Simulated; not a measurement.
Input of a run:

input.yaml

```yaml
crystal:
  lattice:
    - [5.4279, 0.0, 0.0]
    - [0.0, 6.1834, 0.0]
    - [0.0, 0.0, 2.9685]
  atoms:
    - { symbol: Ru, position: [0.5, 0.5, 0.5] }
    - { symbol: Ru, position: [0.0, 0.0, 0.0] }
    - { symbol: As, position: [0.33, 0.8666, 0.5] }
    - { symbol: As, position: [0.67, 0.1334, 0.5] }
    - { symbol: As, position: [0.83, 0.6334, 0.0] }
    - { symbol: As, position: [0.17, 0.3666, 0.0] }
hamiltonian:
  xc: r2scan
  pseudopotentials: { kind: paw }
kpoints:
  mp_grid: { grid: [5, 5, 9] }
scf:
  occupations: { method: fermi_dirac, width: 0.05 }
output:
  forces: true
  stress: true
  eigenvalues: true
  write_density: true
  write_potential: true
  elf: true
  volumetric_format: npy
relax:
  f_tol: 0.01
  max_steps: 40
  cell: { stress_tol: 0.05 }
```

Potentials or basis: built-in PAW.

Run with:

```sh
$ dft run input.yaml --threads 2 --pin off --max-ram 5632MiB --backend cpu --events-out ev --progress --plain --runs-dir out
```

(1) Estimate the space group after relaxing (to 0.05 Å).

(2) Predict the relaxed cell.

## Answers

(1) Pnnm (No. 58).

(2) a = 5.435 Å, b = 6.202 Å, c = 3.001 Å, α = 90.00°, β = 90.00°, γ = 90.00°.

Caveat: odd divisions of the mesh miss points on the zone boundary, where band edges often lie, so the gap on the mesh can be too wide.

Cost: the r2SCAN cell relaxation behind this (6 atoms in its input) took 94 s on 2 threads of Intel Xeon Platinum 8375C (Ice Lake), with a peak memory of 0.81 GiB. The host was shared, and the program was a development build.
